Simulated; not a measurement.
# SeOF₂ — ¹⁷O nuclear quadrupole resonance

Cell: a computed structure from the Materials Project (it need not be an observed phase), atoms as given.

Space group Pca2_1 (No. 29); a = 5.5072, b = 7.5528, c = 6.0824 Å.

```
site  Wyckoff  site symmetry       x       y       z
  Se       4a              1  0.4609  0.8153  0.7548
   O       4a              1  0.2598  0.9085  0.3886
  F9       4a              1  0.1240  0.2748  0.9777
 F13       4a              1  0.8361  0.3912  0.6969
```

One atom of each set is listed.

Method: Kohn–Sham DFT, PBE, plane waves and PAW, scalar-relativistic, 420 eV cutoff, Γ-centred 5×3×4 k-points, Fermi–Dirac smearing 0.02 eV.

¹⁷O: I = 5/2, Q = -25.58 mb (year-2017 value). Static lattice, zero field.

(1) At which frequencies do the ¹⁷O NQR lines lie?

## Answers

(1) For I = 5/2 and η = 0 the lines are 3|C_Q|/20 and twice that; η pulls their ratio below 2.

```json
{"site": "O", "atoms": "4", "V_zz (10²¹ V/m²)": "12.14", "C_Q (MHz)": "-7.51", "η": "0.13", "line frequencies (MHz)": "1.15, 2.24"}
```

At O V_zz points along its bond to Se (within 1°).

The largest force is 0.5 eV/Å, so the atoms aren't at the calculated equilibrium and relaxing them would move these values.

The run took 34 s of wall time (34 s of CPU time) and 0.68 GiB at its peak, on 1 thread of Intel Xeon Platinum 8488C (Sapphire Rapids) (x86_64; 2 cores open to the job, memory cap 2.5 GiB, no GPU), a shared host with a load of 0.2 a core.
